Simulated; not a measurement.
# ScAl2: do energies and stresses tell the same story?

All numbers below come from an electronic-structure code, DFT PBE, scalar-relativistic, plane waves, PAW.

Settings: cutoff 420 eV, Γ-centred mesh 8×8×8 on the computed 6-atom cell, Gaussian smearing of 0.10 eV; no spin polarisation.

Relaxed cell: Fd-3m, a = 7.587 Å, b = 7.587 Å, c = 7.587 Å, α = 90.00°, β = 90.00°, γ = 90.00°, 6 atoms in the primitive cell. Whether it is the stable form of this composition wasn't checked.

Energies at zero smearing and pressures from the stress tensor, at volumes with shape and atoms relaxed:
```tsv
V (Å³/atom)	E − E(first) (meV/atom)	P (GPa)
16.011	0.00	14.51
16.557	-41.50	10.01
17.102	-68.80	6.15
17.648	-83.90	2.84
18.194	-88.56	0.00
18.740	-84.23	-2.44
19.286	-72.20	-4.54
20.013	-46.03	-6.87
```

**Question.** Check P = −dE/dV between neighbouring volumes, and get the bulk modulus from the pressures alone.

**Answer.** With 1 eV/Å³ = 160.2 GPa:
| middle V (Å³/atom) | −ΔE/ΔV (GPa) | mean P (GPa) |
| --- | --- | --- |
| 16.284 | 12.183 | 12.261 |
| 16.830 | 8.011 | 8.083 |
| 17.375 | 4.435 | 4.498 |
| 17.921 | 1.368 | 1.421 |
| 18.467 | -1.271 | -1.221 |
| 19.013 | -3.533 | -3.490 |
| 19.650 | -5.761 | -5.704 |

The two differ by 0.08 GPa at most. The mean of two end pressures misses the average over a step by about ΔV² P″/12, up to 0.06 GPa here; with that taken off 0.02 GPa remains. Around V = 18.194 Å³/atom, the two neighbours give B = −V ΔP/ΔV = 18.194 × 5.28 / 1.092 = 88.1 GPa, against B0 = 87.7 GPa from the Birch–Murnaghan fit of the energies.

Wall time of the runs with 6 atoms in the input, where recorded: PBE single point (8 runs), 4.4 to 53 s each; PBE cell relaxation, 21 s. They ran on one thread of Arm Neoverse V1 or Intel Xeon Platinum 8375C (Ice Lake). Launch command: `dft run input.yaml --threads 1 --pin off --max-ram 2560MiB --backend cpu --events-out ev --progress --plain --runs-dir out`. Each time covers all that its run computed. The hosts were shared with other jobs. The program was a development build.
